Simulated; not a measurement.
NaCoO2 (R3m) from a database structure, relaxed with r2SCAN, was run in a plane-wave code under altered settings. All numbers are computed, without spin polarisation but where a row says otherwise.

```xyz
4
Lattice="1.4325 0.8271 5.2890 -1.4325 0.8271 5.2890 0.0000 -1.6542 5.2890" Properties=species:S:1:pos:R:3 pbc="T T T"
Na    0.0000    0.0000    2.6856
Co    0.0000    0.0000   15.8564
O     0.0000    0.0000    6.2768
O     0.0000    0.0000    9.5755
```

The base run's other keys:
```yaml
kpoints:
  mp_grid: { grid: [4, 4, 4] }
hamiltonian:
  xc: hse06
scf:
  occupations: { method: fixed }
  n_extra_bands: 5
```

It takes 23 iterations with 749 plane waves at 420 eV and 13 k points, and leaves a mean stress of -1.46 GPa. The gap over this mesh is 4.219 eV. It ran on 4 threads of Intel(R) Xeon(R) Processor @ 2.50GHz (Skylake/Cascade Lake), with other jobs on the host.

Outcomes, with energy and stress as changes against the base:
```csv
setting,outcome,ΔF (meV/atom),Δ mean stress (GPa),gap on the mesh (eV),iterations,wall time
hamiltonian.xc: wpbeh,converged,–,+0.7,4.204,25,25 s
scf.exx.singularity: regularized,converged,-0.3,0.0,4.221,24,24 s
"PBE hybrid, exx coeff 0.3, omega 0.3 1/Å",converged,–,-1.0,4.527,26,24 s
scf.occupations: fermi_dirac 0.5,converged,-6.3,+0.4,4.185,36,24 s
```
A dash marks a value that wasn't obtained or can't be compared. Stress is positive in compression. The base took 23 s.

- hamiltonian.xc: wpbeh. The mean stress moves by +0.7 GPa and the gap on the mesh by -0.014 eV (to 4.204). It's another functional on the same cell, so totals aren't comparable.
- PBE hybrid, exx coeff 0.3, omega 0.3 1/Å. That is 30 % exact exchange, screened with ω = 0.3 1/Å, against HSE06's 25 % screened at 0.208 1/Å. The mean stress moves by -1.0 GPa and the gap on the mesh by +0.308 eV (to 4.527). Totals of different functionals aren't comparable.
- scf.occupations: fermi_dirac 0.5. The free energy moves by -6.3 meV an atom, the mean stress by +0.4 GPa and the gap on the mesh by -0.034 eV (to 4.185). The term −TS is -39 meV an atom. A width of 0.5 eV moves electrons across a gap of 4.22 eV: this is no longer the ground state.

Within 1 meV an atom, 0.1 GPa and 0.005 eV of the base stay: scf.exx.singularity: regularized.

The stress of a hybrid is loosely converged in these runs.

The meshes of the hybrids are coarse, so their gaps aren't converged to the digits shown.
